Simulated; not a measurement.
LiBeSb: how the axes shrink under pressure

LiBeSb, P6_3mc, a = 4.165 Å, c = 6.771 Å. The structure is a COD entry; whether it is the stable form wasn't checked. The program: PBE, PAW, 420 eV, Γ-centred 9×9×4 mesh on 6 atoms, Gaussian smearing 0.02 eV; no spin polarisation. Cell and atoms are relaxed at each pressure, and no other structure is tried, so the rows at high pressure may lie past a change of phase. y = 100 ln(c/c0) with c0 = 6.7706 Å, so nearly a change in per cent. The pressures are the targets, met within 0.03 GPa.

| P (GPa) | y | 100 ln(a/a0) |
| --- | --- | --- |
| -3.0 | 2.27 | 1.92 |
| 0.0 | 0.00 | 0.00 |
| 3.0 | ? | ? |
| 8.0 | -4.13 | -3.58 |
| 15.0 | -6.74 | -5.86 |
| 30.0 | -10.83 | -9.43 |
| 60.0 | -16.33 | -14.11 |

Problem. Fit y = c1 P + c2 P² to the other rows, give the linear compressibility along c, and predict the missing y.

Solution. Least squares on the rows shown. y = −0.48830 P + 0.0036346 P². The linear compressibility along c is −c1/100 = 4.88 per TPa, against 4.25 along a from the same fit to the last column (its missing entry is -1.51): the crystal is about as stiff along both at low pressure. The runs next to zero pressure give 6.73 and 5.71, so a parabola over the whole range misstates the start. With a term in P³ added, the coefficient of P becomes -0.6035, 24 % more, which shows how far this figure hangs on the form. At P = 3.0 the fit asked for gives -1.43. The run gave -1.78, so the fit is 0.35 too high, within the rms miss on the fitted rows (0.48).

The mesh isn't the same in all rows (9×9×4, 9×9×6, 12×12×6).

Run times: 13 of the runs behind this (inputs of 6 atoms) took 14 to 78 s of wall time each (median 24 s), on one thread of Intel Xeon 6975P-C (Granite Rapids), where recorded. Of these: PBE cell relaxation, 26 s. Some hosts were shared, and the program was a development build.
